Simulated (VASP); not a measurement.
# BiTeBr: single point with PBE

Crystal: BiTeBr.

```
Bi Te Br
1.0
     4.30963    0.00000    0.00000
    -2.15481    3.73224    0.00000
     0.00000    0.00000    6.80777
Bi Te Br
1 1 1
Cartesian
  -0.0138 -0.0087 0.0468
  0.0080 2.4941 1.7848
  2.1451 1.2616 4.9189
```

The cell is a database's computed one.

The cell isn't the ideal one: atoms moved at random, drawn with an rms of 0.05 Å.

| Property | Result |
| --- | --- |
| Program | VASP 6.6.1 |
| Task | single point |
| Functional | PBE |
| Potentials or basis | VASP PAW PBE potentials, release 64 (Bi_d, Te, Br) |
| Cutoff | 520 eV |
| k mesh | 7 × 7 × 4 |
| Occupations | fermi-dirac, width 0.05 eV |
| Spin | no spin polarisation |
| Further INCAR settings | ALGO = Normal; EDIFF = 1e-07; NBANDS = 21 |

```json
{
 "Pressure": "0.4 GPa",
 "Largest force": "0.252 eV/Å",
 "Band gap on the k mesh": "1.24 eV, direct"
}
```

Forces in eV/Å, atoms in the order of the input:
```
Bi   0.067  0.047 -0.238
Te  -0.086 -0.032  0.070
Br   0.019 -0.015  0.168
```

Stress tensor (GPa, compression positive):
```
 0.52  0.13 -0.26
 0.13  0.49 -0.04
-0.26 -0.04  0.20
```

Levels at points of the mesh, in eV from the valence-band top:
| k point | band 10 | band 11 | band 12 | band 13 | band 14 | band 15 | band 16 | band 17 | band 18 | band 19 |
| --- | --- | --- | --- | --- | --- | --- | --- | --- | --- | --- |
| (0.00, 0.00, 0.00) | -1.65 | -1.61 | -0.76 | -0.66 | -0.57 | 1.63 | 2.34 | 2.43 | 6.35 | 7.15 |
| (0.00, 0.00, 0.50) | -1.68 | -1.64 | -0.56 | -0.47 | 0.00 | 1.24 | 2.16 | 2.24 | 6.21 | 7.36 |

It took 100 s on 1 thread of Intel(R) Xeon(R) 6975P-C (Granite Rapids), on a shared host, peak memory 0.39 GiB.

Caveat: spin-orbit coupling is left out, which as a rule narrows the gap of such compounds by several tenths of an eV; an odd mesh through Γ misses points on the zone boundary, where band edges often lie.
